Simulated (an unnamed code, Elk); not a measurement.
Density of states of GdSe

```cif
data_structure
_symmetry_space_group_name_H-M 'Fm-3m'
_symmetry_Int_Tables_number 225
_cell_length_a 5.7710
_cell_length_b 5.7710
_cell_length_c 5.7710
_cell_angle_alpha 90.000
_cell_angle_beta 90.000
_cell_angle_gamma 90.000
_cell_volume 192.20
loop_
_atom_site_label
_atom_site_type_symbol
_atom_site_symmetry_multiplicity
_atom_site_Wyckoff_symbol
_atom_site_fract_x
_atom_site_fract_y
_atom_site_fract_z
_atom_site_occupancy
Gd1 Gd 4 a 0.00000 0.00000 0.00000 1
Se1 Se 4 b 0.50000 0.00000 0.00000 1
```

The runs use the primitive cell with vectors (0.000, 2.885, 2.885), (2.885, 0.000, 2.885), (2.885, 2.885, 0.000) Å, to which the k mesh refers.

The cell is COD entry 9008640, as deposited and not checked against the literature; nothing was relaxed.

Where the f shell is localised, expect the real compound to differ from this run without U.

Runs of this kind can end on a higher state of the open shell or of the magnetic order, so this needn't be the ground state of the method.

Spin–orbit coupling is left out, though it moves levels of the heavy atoms by tenths of an eV or more.

These are results of DFT, PBE, all-electron APW+lo, Dirac cores, scalar-relativistic bands (Elk 11.2.3 with local patches), not measurements.

The runs use a Γ-centred 10×10×10 k mesh, Fermi–Dirac smearing of 0.0544 eV, R·Kmax = 8 on the mean sphere radius, lmax = 10, spin-polarised from start moments Gd1 up, ending with a cell moment of 6.73 μB; the unnamed code's LAPW agrees with Elk's plain run of this crystal in finding no gap and within 0.2 μB a magnetic atom in the moment (where the two part, Elk's levels and gaps are left out).

States per eV and cell, averaged over 0.4 eV, from -5.9 to 3.9 eV, with energies (bin centres) from the Fermi level; empty bins are left out. The partial columns, the largest 3 alone, are parts inside the muffin-tin spheres by angular momentum, or the part between the spheres (interstitial), summed over atoms of an element and both spins.

| E (eV) | spin-up | spin-down | Gd f | interstitial | Gd d |
| --- | --- | --- | --- | --- | --- |
| -5.8 | 0.83 | 0.53 | 0.06 | 0.63 | 0.07 |
| -5.4 | 0.90 | 0.85 | 0.13 | 0.75 | 0.08 |
| -5.0 | 2.17 | 0.67 | 1.14 | 0.73 | 0.10 |
| -4.7 | 11.40 | 0.90 | 9.69 | 1.10 | 0.22 |
| -4.3 | 6.83 | 2.30 | 5.86 | 1.29 | 0.32 |
| -3.9 | 1.82 | 1.55 | 0.76 | 0.99 | 0.23 |
| -3.5 | 1.01 | 0.70 | 0.30 | 0.52 | 0.10 |
| -3.1 | 0.47 | 0.13 | 0.11 | 0.18 | 0.03 |
| -2.7 | 0.13 | 0.00 | 0.02 | 0.04 | 0.01 |
| -2.3 | 0.02 | 0.00 | 0.00 | 0.00 | 0.00 |
| -2.0 | 0.01 | 0.00 | 0.00 | 0.00 | 0.00 |
| -1.6 | 0.05 | 0.01 | 0.00 | 0.03 | 0.02 |
| -1.2 | 0.12 | 0.09 | 0.01 | 0.12 | 0.07 |
| -0.8 | 0.19 | 0.24 | 0.05 | 0.21 | 0.13 |
| -0.4 | 0.28 | 0.61 | 0.27 | 0.35 | 0.20 |
| 0.0 | 0.40 | 2.81 | 2.28 | 0.54 | 0.28 |
| 0.4 | 0.50 | 10.50 | 9.99 | 0.59 | 0.30 |
| 0.7 | 0.62 | 4.44 | 4.17 | 0.43 | 0.33 |
| 1.1 | 0.67 | 0.74 | 0.40 | 0.45 | 0.41 |
| 1.5 | 0.70 | 0.77 | 0.25 | 0.54 | 0.51 |
| 1.9 | 0.99 | 0.78 | 0.15 | 0.67 | 0.72 |
| 2.3 | 1.35 | 0.70 | 0.08 | 0.75 | 0.94 |
| 2.7 | 1.63 | 0.95 | 0.07 | 0.90 | 1.26 |
| 3.1 | 1.50 | 1.28 | 0.07 | 0.95 | 1.35 |
| 3.4 | 1.54 | 1.51 | 0.05 | 1.01 | 1.51 |
| 3.8 | 1.27 | 1.60 | 0.04 | 0.97 | 1.38 |

Task: Which of the resolved shells contributes most within 0.3 eV of the Fermi level?

Result: Gd f, with 83 % of all states there; Gd d follows with 5 %.

Task: Where is the centre of the filled Gd f states between -15 eV and the top of the filled states?

Result: -4.34 eV from the Fermi level.

Wall-clock times with 2 atoms in the input: unnamed code, 2.3 min on one thread of Arm Neoverse V1. Some hosts were shared, so the times are rough. The unnamed code was a development build.
